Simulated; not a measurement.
CrRh (P-6m2); total moment held at 0.7 μB.

```
Cr Rh
1.0
     2.67296    0.00000    0.00000
    -1.33648    2.31485    0.00000
     0.00000    0.00000    4.21939
Cr Rh
1 1
Direct
  0.66667 0.33333 0.50000
  0.33333 0.66667 0.00000
```

The source of the geometry is a structure from the Materials Project; atoms and cell stay fixed.

Functional, mesh and filling: PBE, 12×12×7 k mesh, Fermi–Dirac smearing of 0.05 eV. LAPW is all-electron LAPW. Site moments are integrated in spheres about the atoms. Start moments (μB): Cr1 0.35, Rh2 0.35.

The self-consistent cycle went as follows.

```csv
iteration,Harris–Foulkes energy less the last (meV),density residual (eV),M (μB),∫|m| (μB)
1,-2295.777,2.0e+00,0.7000,0.7001
2,-1390.290,1.1e+01,0.7000,0.7001
3,-983.325,3.9e+00,0.7000,0.7001
4,-16.805,1.4e-01,0.7000,0.7001
5,-145.710,1.0e+00,0.7000,0.7004
6,-1.294,5.3e-03,0.7000,0.7065
7,-1.392,4.7e-03,0.7000,0.7230
8,-0.069,3.2e-04,0.7000,0.7191
9,0.005,1.7e-05,0.7000,0.7190
10,0.000,1.3e-06,0.7000,0.7205
11,0.000,4.7e-07,0.7000,0.7206
12,0.000,4.5e-07,0.7000,0.7206
13,0.000,8.9e-08,0.7000,0.7205
14,0.000,1.3e-09,0.7000,0.7205
```

Site moments (μB): Cr1 0.64, Rh2 0.02. Cell moment 0.70 μB.

The runs typed with the search for lower states off end where their start leads. None of this fixes the real material's magnetic order: only patterns that fit the cell were computed, at zero temperature, with a functional that can overstate moments.

Timing: the run behind this (2 atoms in its input) took 83 s of wall time on one thread of Arm Neoverse V1, with a peak memory of 0.56 GiB. Command: `dft run input.yaml --threads 1 --pin off --max-ram 3072MiB --backend cpu --events-out ev --progress --plain --runs-dir out`. The host was shared, and the program was a development build.
